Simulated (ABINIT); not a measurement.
A run of ABINIT 10.8.3 (patched build):

File run.abi:

```
# Pseudopotentials
pp_dirpath "./"
pseudos "O.GGA_PBE-JTH.xml, Li.GGA_PBE-JTH.xml"

# Structure
structure "poscar:POSCAR"
natom 2

# Plane-wave basis
ecut 625.861884 eV
pawecutdg 45.0
pawxcdev 0

# k points
kptopt 1
ngkpt 10 10 10
nshiftk 1
shiftk 0.0 0.0 0.0

# Exchange and correlation
ixc 11

# Bands and occupations
nband 9
occopt 3
tsmear 0.05 eV

# SCF cycle
nstep 100
tolvrs 1.0e-9

# Output
iomode 3
prtwf 0
prtden 0
prteig 0
prtebands 0
enunit 1
```

POSCAR

```
LiO
1.0
    2.5381210000      0.0000000000      0.0000000000
    0.0000000000      2.5381210000      0.0000000000
    0.0000000000      0.0000000000      2.5381210000
O Li
1 1
Direct
    0.0000000000      0.0000000000      0.0000000000  O
    0.5000000000      0.5000000000      0.5000000000  Li
```

Potentials or basis: JTH PAW PBE v2.0.

The run is started by

```console
$ abinit run.abi > log 2>&1
```

Hardware: 1 thread of Arm Neoverse V2 (shared host).

Task: How long does it take, and how much memory?

Result: It took 7.1 s on 1 thread of Arm Neoverse V2 (shared host), peak memory 0.08 GiB. Counts: scf iterations 9, mpi ranks 1, k points 56, bands 9, plane waves 590.
